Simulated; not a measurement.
# Strain response of TiGa3

Computed with DFT r2SCAN, scalar-relativistic, plane waves, PAW. Run with 500 eV cutoff, 10×10×4 k-mesh, Gaussian smearing of 0.10 eV, no spin polarisation.

The relaxed crystal:

```
CELL_PARAMETERS angstrom
3.76143 0.00000 0.00000
0.00000 3.76143 0.00000
0.00000 0.00000 8.73248
ATOMIC_POSITIONS crystal
Ti 0.00000 0.00000 0.00000
Ti 0.50000 0.50000 0.50000
Ga 0.50000 0.50000 0.00000
Ga 0.00000 0.50000 0.25000
Ga 0.50000 0.00000 0.25000
Ga 0.00000 0.00000 0.50000
Ga 0.50000 0.00000 0.75000
Ga 0.00000 0.50000 0.75000
```

Deformation: biaxial strain in the a-b plane, with the length and tilt of c and the atoms relaxed, all within the symmetry that the strain leaves. Energies are extrapolated to zero smearing.

```
strain (%)  ΔE (meV/atom) a (Å) b (Å) c (Å)
      -3.0           26.0  3.649  3.649  8.861
      -2.0           11.1  3.686  3.686  8.821
      -1.0            2.7  3.724  3.724  8.776
      +0.0            0.0  3.761  3.761  8.732
      +1.0            2.6  3.799  3.799  8.687
      +2.0           10.0  3.837  3.837  8.646
      +3.0           21.9  3.874  3.874  8.605
```

**Question.** What stiffness (1/V) d²E/dε² at zero strain does a cubic fit over all points give?

**Answer.** A cubic fit gives (1/V) d²E/dε² = 553 GPa at zero strain (twice the biaxial modulus).

**Question.** How does the free axis c answer a small strain?

**Answer.** Between the innermost points its strain is -0.51 times the applied one.

Wall-clock times with 8 atoms in the input, where recorded: r2SCAN single point, 30 s; r2SCAN cell relaxation (6 runs), 96 s to 1.9 min each. They ran on one thread of Intel Xeon 6975P-C (Granite Rapids). Launch command: `dft run input.yaml --threads 1 --pin off --max-ram 2560MiB --backend cpu --events-out ev --progress --plain --runs-dir out`. This isn't a like-for-like benchmark. The hosts were shared, and the program was a development build.
